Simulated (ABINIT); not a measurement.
The system is MnPd.

```
CELL_PARAMETERS angstrom
3.11013 0.00000 0.00000
0.00000 3.11013 0.00000
0.00000 0.00000 3.11013
ATOMIC_POSITIONS crystal
Pd 0.50000 0.50000 0.50000
Mn 0.00000 0.00000 0.00000
```

The cell comes from a database or a generator and needn't be the stable form of this composition.

Base run:

| Property | Result |
| --- | --- |
| Program | ABINIT 10.8.3 (patched build) |
| Functional | LDA |
| Potentials or basis | JTH PAW PBE v2.0 |
| Cutoff | 844 eV |
| k mesh | 7 × 7 × 7 |
| Occupations | fermi-dirac, width 0.05 eV |
| Spin | collinear spin, ferromagnetic start |
| Starting moments | [0.0, 4.0] μB |

Its results: band gap on the k mesh none (metal or under the smearing width); pressure -10.7 GPa; net moment 4.49 μB per cell; site moments Pd +0.42; Mn +3.78 μB.

After a change of settings the same cell gave: band gap on the k mesh none (metal or under the smearing width); pressure -5.1 GPa; net moment 4.53 μB per cell; site moments Pd +0.41; Mn +3.85 μB. Which change was it?
A. functional from LDA to PBEsol
B. functional from LDA to BLYP
C. functional from LDA to revPBE
D. functional from LDA to RPBE

A.

PBEsol binds less tightly than LDA, so the same cell stands under more pressure.

Caveats: the PAW data sets were made with another functional, which shifts forces and pressure a little.

Runs at the PBE level aren't shown here.

Run times: 6 timed runs behind this (inputs of 2 atoms) took 3 to 4.1 min of wall time each (median 3.4 min), on one thread of Arm Neoverse V1. For example: LDA band structure, 3 min; RPBE band structure, 3.1 min; revPBE band structure, 3.1 min; PBEsol band structure, 3.6 min; BLYP band structure, 4.1 min. Launch command: `abinit run.abi > log 2>&1`. Each time covers all that its run computed. The hosts were shared, so the times are rough.
